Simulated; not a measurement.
Runs of the program on GeSe2. The structure is tetragonal, space group I-42d (No. 122). Conventional cell: a = 5.937 Å, b = 5.937 Å, c = 9.571 Å, α = 90.00°, β = 90.00°, γ = 90.00°. Se (site symmetry 2) is surrounded by 2 Ge at 2.37 Å. Ge (site symmetry -4) has 4 Se at 2.37 Å as nearest neighbours. The cell comes from a database or a generator and needn't be the stable form of this composition.

```csv
task,level,cell,smearing,gap on the mesh (eV),pressure (GPa),relaxed volume (Å³/atom)
phonons,PBE,as given,fixed,1.66,-,-
relaxation of cell and atoms,PBEsol,relaxed,fermi-dirac 0.05 eV,(b),0.0,26.89
relaxation of cell and atoms,PBE,relaxed,fermi-dirac 0.05 eV,1.63,0.0,29.52
relaxation of cell and atoms,LDA,relaxed,fermi-dirac 0.05 eV,1.03,0.0,(a)
```

Alike in all rows: potentials or basis built-in PAW; no spin polarisation; k mesh 6 × 6 × 6; cutoff (eV) 420.

Fill in the values left out.

(a) 25.14; (b) 1.35.

Caveats: the plane-wave basis is chosen anew once the cell has moved, so the energies of steps on either side of that aren't comparable (some runs); the PAW data sets come from PBE, with cores solved anew for the run's functional, which leaves a small shift of forces and pressure (some runs).

A k mesh can miss the band edges, and the runs leave out spin-orbit coupling on Ge, Se.

Wall time of the runs with 6 atoms in the input, where recorded: PBE cell relaxation, 60 s; PBEsol cell relaxation, 92 s; LDA cell relaxation, 2 min. They ran on one thread of Intel Xeon at 2.3 GHz. The times give a sense of scale, and aren't a controlled comparison. The hosts were shared, and the program was a development build.
